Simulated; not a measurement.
## CdS: the effect of functional

The system is CdS.

```
Cd S
1.0
     4.28939    0.00000    0.00000
    -2.14470    3.71472    0.00000
     0.00000    0.00000    5.84261
Cd S
1 1
Direct
  0.00000 0.00000 0.44269
  0.66667 0.33333 0.43431
```

Measurements of this composition are mostly on another form, of space group No. 186.

The cell isn't the ideal one: volume scaled by 1.02.

Alike in all runs:

| Property | Result |
| --- | --- |
| Program | unnamed code |
| Task | single point |
| Potentials or basis | all-electron LAPW, scalar-relativistic |
| Cutoff | 258 eV (chosen from the basis error) |
| Basis error allowed | 0.001 eV/atom |
| k mesh | 7 × 7 × 5 |
| Occupations | fermi-dirac, width 0.05 eV |
| Spin | no spin polarisation |

```tsv
functional	gap on the mesh (eV)	pressure (GPa)	largest force (eV/Å)
LDA	1.21	-2.9	0.03
PBEsol	1.38	-1.9	0.02
r2SCAN	?	?	?
```

Question: What does the run with functional r2SCAN give?

Answer: gap on the mesh 1.88 eV; pressure -1.4 GPa; largest force 0.02 eV/Å.

Caveats: an odd mesh through Γ misses points on the zone boundary, where band edges often lie.

Wall times with 2 atoms in the input: LDA single point, 39 s; PBEsol single point, 40 s; r2SCAN single point, 51 s. They ran on one thread of Arm Neoverse N1. Each time covers all that its run computed. The hosts were shared, and the program was a development build.
